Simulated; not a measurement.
A run of the program is set up as follows.

input.yaml

```yaml
crystal:
  lattice:
    - [2.9864759274, 0.0, 0.0]
    - [-1.4932379637, 2.5863640209, 0.0]
    - [0.0, 0.0, 4.554018]
  atoms:
    - { symbol: Au, position: [0.3333333333, 0.6666666667, 0.5] }
    - { symbol: Ti, position: [0.0, 0.0, 0.0] }
kpoints:
  mp_grid: { grid: [10, 10, 6] }
scf:
  occupations: { method: fermi_dirac, width: 0.05 }
hamiltonian:
  xc: pbe
  pseudopotentials: { kind: all_electron, lapw: { basis_error: 0.001 } }
output:
  forces: true
  stress: true
  eigenvalues: true
  populations: true
```

Potentials or basis: all-electron LAPW, scalar-relativistic.

Command:

```console
$ dft run input.yaml --threads 1 --pin off --max-ram 3072MiB --backend cpu --events-out ev --progress --plain --runs-dir out
```

(1) Predict the band gap on the k mesh.

(2) Estimate the pressure.

## Answers

(1) none (metal or under the smearing width).

(2) -1.2 GPa.

Timing: a run of the PBE single point behind this (2 atoms in its input) took 30 s on one thread of AMD EPYC 7R13 (Zen 3), with a peak memory of 0.39 GiB. The host was shared, and the program was a development build.
